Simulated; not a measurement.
Crystal: CrB2.

```
Cr B
1.0
     2.97000    0.00000    0.00000
    -1.48500    2.57210    0.00000
     0.00000    0.00000    3.07000
Cr B
1 2
Direct
  0.00000 0.00000 0.00000
  0.66667 0.33333 0.50000
  0.33333 0.66667 0.50000
```

Base run:

| Item | Value |
| --- | --- |
| Program | unnamed code |
| Functional | PBE |
| Potentials or basis | built-in PAW |
| Cutoff | 420 eV (not typed: the program's choice for these potentials) |
| k mesh | 10 × 10 × 9 |
| Occupations | fermi-dirac, width 0.05 eV |
| Spin | no spin polarisation |

Its results: band gap on the k mesh none (metal or under the smearing width); pressure -8.7 GPa.

The run is repeated on the same cell with these changes: spin from no spin polarisation to collinear spin, ferromagnetic start. What comes out?

Band gap on the k mesh none (metal or under the smearing width); pressure -4.4 GPa; net moment 1.24 μB per cell; site moments Cr +1.18; B -0.01 μB.

Caveats: the moment fell far below its start of 4.5 μB, so a state of higher moment may lie lower in energy (some runs); a cell with one magnetic atom can't hold antiferromagnetic order, which such compounds often take (some runs).

Cost: of two timed runs behind this (PBE single point; inputs of 3 atoms), the shorter took 0.69 s of wall time and the longer 2.5 s, on 2 threads of Arm Neoverse V2. Launch command: `dft run input.yaml --threads 2 --pin off --max-ram 5632MiB --backend cpu --events-out ev --progress --plain --runs-dir out`. The hosts were shared, and the program was a development build.
